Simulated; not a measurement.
A plane-wave DFT run (scalar-relativistic PAW potentials unless the input names others): input and command.

```yaml
crystal:
  lattice:
    - [4.0817438016, 0.0, 0.0]
    - [0.0, 4.0817438016, 0.0]
    - [0.0, 0.0, 4.0817438016]
  atoms:
    - { symbol: Ti, position: [0.5, 0.5, 0.0] }
    - { symbol: Ti, position: [0.5, 0.0, 0.5] }
    - { symbol: Ti, position: [0.0, 0.5, 0.5] }
    - { symbol: Al, position: [0.0, 0.0, 0.0] }
    - { symbol: C, position: [0.5, 0.5, 0.5] }
basis:
  ecutwfc: 420
kpoints:
  mp_grid: { grid: [10, 10, 10] }
hamiltonian:
  xc: pbesol
scf:
  occupations: { method: fermi_dirac, width: 1.0 }
  max_iter: 50
output:
  forces: true
  eigenvalues: true
  stress: true
relax:
  adjacent_minimum: "off"
  f_tol: 0.001
  max_steps: 60
  cell: { stress_tol: 0.02, p_target: 25.0 }
```

```bash
dft run input.yaml --threads 2 --pin off --max-ram 7168MiB --backend cpu --events-out ev --progress --plain --runs-dir out
```

Abridged log:
```
Basis set: ecut = 420 eV, 1357 PW (Γ), exchange–correlation on 60×60×60 points (8 copies of the dense FFT grid, shifted against one another)
Bands: 38, of which v1, the nominal top of the filled ones, is band 22 counted from 1 (21 counted from 0)
Symmetry: 48 space group operations
k-points: 56 of 1000
SCF iter   1: F=—  HF=-8202.033947 eV  |F-HF|=—  |Δ(HF+E_count)|=         —  Δρ=3.10e-2  dr2=8.73e-1  ethr=1.77e-3  ⟨swp⟩=5.2  Hψ=8319  notcnv=0
SCF iter   2: F=—  HF=-8201.901047 eV  |F-HF|=—  |Δ(HF+E_count)|=   1.33e-1  Δρ=1.68e-2  dr2=2.73e-1  ethr=1.77e-3  ⟨swp⟩=1.0  Hψ=2576  notcnv=0
SCF iter   3: F=—  HF=-8201.840031 eV  |F-HF|=—  |Δ(HF+E_count)|=   6.10e-2  Δρ=2.06e-3  dr2=4.16e-3  ethr=6.36e-4  ⟨swp⟩=2.1  Hψ=2513  notcnv=0
SCF iter   4: F=—  HF=-8201.839449 eV  |F-HF|=—  |Δ(HF+E_count)|=   5.82e-4  Δρ=4.76e-4  dr2=1.61e-4  ethr=9.67e-6  ⟨swp⟩=2.5  Hψ=3168  notcnv=0
SCF iter   5: F=—  HF=-8201.839427 eV  |F-HF|=—  |Δ(HF+E_count)|=   2.19e-5  Δρ=7.82e-5  dr2=8.94e-6  ethr=3.75e-7  ⟨swp⟩=2.3  Hψ=3207  notcnv=0
SCF iter   6: F=—  HF=-8201.839348 eV  |F-HF|=—  |Δ(HF+E_count)|=   7.94e-5  Δρ=1.81e-5  dr2=3.10e-7  ethr=2.08e-8  ⟨swp⟩=2.0  Hψ=2663  notcnv=0
SCF iter   7: F=-8201.839348 eV  HF=-8201.839348 eV  |F-HF|=5.13e-9  |Δ(HF+E_count)|=   1.15e-7  Δρ=4.43e-6  dr2=1.14e-8  ethr=2.33e-10  ⟨swp⟩=4.8  Hψ=6750  notcnv=0
SCF 1 converged in 7 iterations: F = -8201.839348 eV  dr2 = 1.14e-8
relax step   1: F+E_penalty+E_count = -8201.83934763 eV  Δ(F+E_penalty+E_count) = +0.000e0 eV  max|allowed force component| = 3.542e-29 eV/Å  Δτ_max = 0.0000 Å  P = +21.757 GPa  Ω = 68.004 Å³  (7 SCF iters, dr2 threshold 1.00e-7 eV, accepted)
Crystal: 5 atoms, lattice volume = 66.689 Å³
Basis set: ecut = 420 eV, 1309 PW (Γ), exchange–correlation on 60×60×60 points (8 copies of the dense FFT grid, shifted against one another)
Initial density: handed on by an earlier stage of this run
Initial wavefunctions: those handed on with the density
SCF iter   1: F=—  HF=-8201.649289 eV  |F-HF|=—  |Δ(HF+E_count)|=         —  Δρ=3.77e-3  dr2=1.62e-2  ethr=3.78e-5  ⟨swp⟩=1.0  Hψ=8148  notcnv=0
   ...
SCF iter   3: F=—  HF=-8201.677180 eV  |F-HF|=—  |Δ(HF+E_count)|=  2.55e-11  Δρ=6.06e-7  dr2=1.24e-10  ethr=1.00e-12  ⟨swp⟩=1.0  Hψ=2128  notcnv=0
SCF iter   4: F=—  HF=-8201.677180 eV  |F-HF|=—  |Δ(HF+E_count)|=  1.27e-11  Δρ=3.07e-7  dr2=3.56e-11  ethr=1.00e-12  ⟨swp⟩=1.0  Hψ=2128  notcnv=0
SCF iter   5: F=—  HF=-8201.677180 eV  |F-HF|=—  |Δ(HF+E_count)|=    0.00e0  Δρ=1.81e-7  dr2=1.32e-11  ethr=1.00e-12  ⟨swp⟩=1.0  Hψ=2128  notcnv=0
SCF iter   6: F=-8201.677180 eV  HF=-8201.677180 eV  |F-HF|=1.82e-12  |Δ(HF+E_count)|=    0.00e0  Δρ=1.38e-7  dr2=7.48e-12  ethr=1.00e-12  ⟨swp⟩=1.0  Hψ=2128  notcnv=0
SCF iter   7: F=-8201.677180 eV  HF=-8201.677180 eV  |F-HF|=0.00e0  |Δ(HF+E_count)|=    0.00e0  Δρ=8.14e-8  dr2=2.55e-12  ethr=1.00e-12  ⟨swp⟩=1.0  Hψ=2128  notcnv=0
SCF iter   8: F=-8201.677180 eV  HF=-8201.677180 eV  |F-HF|=0.00e0  |Δ(HF+E_count)|=    0.00e0  Δρ=4.22e-8  dr2=6.64e-13  ethr=1.00e-12  ⟨swp⟩=1.0  Hψ=2128  notcnv=0
SCF iter   9: F=-8201.677180 eV  HF=-8201.677180 eV  |F-HF|=0.00e0  |Δ(HF+E_count)|=  1.82e-12  Δρ=8.38e-9  dr2=2.01e-14  ethr=1.00e-12  ⟨swp⟩=1.0  Hψ=2128  notcnv=0
SCF iter  10: F=-8201.677180 eV  HF=-8201.677180 eV  |F-HF|=0.00e0  |Δ(HF+E_count)|=  1.82e-12  Δρ=1.57e-9  dr2=3.77e-16  ethr=1.00e-12  ⟨swp⟩=2.0  Hψ=4913  notcnv=0
SCF 6 converged in 10 iterations: F = -8201.677180 eV  dr2 = 3.77e-16
SCF converged after 10 iterations
Free energy (F): -8201.677180 eV
Harris-Foulkes:  -8201.677180 eV  (|F-HF|=0.00e0)
Internal energy: -8190.225657 eV  (E = F + TS)
E sigma→0 (E₀):  -8195.951419 eV
Entropy (-TS):   -11.451523 eV (-2290.305 meV/atom)
Fermi energy:    13.347552 eV
--- Forces (eV/Å), atoms counted from 1 ---
  atom   1  Ti     0.00000000     0.00000000     0.00000000
  atom   2  Ti     0.00000000     0.00000000     0.00000000
  atom   3  Ti     0.00000000     0.00000000     0.00000000
  atom   4  Al     0.00000000     0.00000000     0.00000000
  atom   5  C      0.00000000     0.00000000     0.00000000
--- Stress (GPa, compression-positive) ---
       24.999751       0.000000       0.000000
        0.000000      24.999751       0.000000
        0.000000       0.000000      24.999751
  P = ⅓ Tr σ = 24.9998 GPa (249.998 kbar)
--- Relaxed structure (4 steps of the walk, 4 accepted, 2 SCFs on fresh bases) ---
  F+E_penalty+E_count = -8201.67718016 eV   max|allowed force component| = 1.198e-29 eV/Å   (the final SCF, on the basis selected at the relaxed cell)
  cell:  # Å, volume = 66.8920 Å³
    - [4.05936492, 0.0, 0.0]
    - [0.0, 4.05936492, 0.0]
    - [0.0, 0.0, 4.05936492]
  atoms:
    - { symbol: Ti, position: [0.5, 0.5, 0.0] }
    - { symbol: Ti, position: [0.5, 0.0, 0.5] }
    - { symbol: Ti, position: [0.0, 0.5, 0.5] }
    - { symbol: Al, position: [0.0, 0.0, 0.0] }
    - { symbol: C, position: [0.5, 0.5, 0.5] }
```

Q: Find the fault.

A: The fault is a smearing of electronvolts (scf.occupations: {"method": "fermi_dirac", "width": 0.15} → {"method": "fermi_dirac", "width": 1.0}, the first being the value of the sound run). Setting it back cures it. The run converged all the same, with an energy at zero smearing 75.99 meV/atom below the reference's, a relaxed volume of 13.38 Å³/atom, pressure 25.00 GPa, largest force 0.000 eV/Å, no gap on the mesh, so convergence alone doesn't show that an input is right. A reference run from the same start on usual settings converged, and the end of its own relaxation has a relaxed volume of 12.60 Å³/atom, pressure 25.00 GPa, largest force 0.000 eV/Å, no gap on the mesh (its cell was held, or driven to that pressure on purpose).

The run took 13 s on 2 threads of Intel(R) Xeon(R) 6975P-C (Granite Rapids), on a shared host, peak memory 0.48 GiB.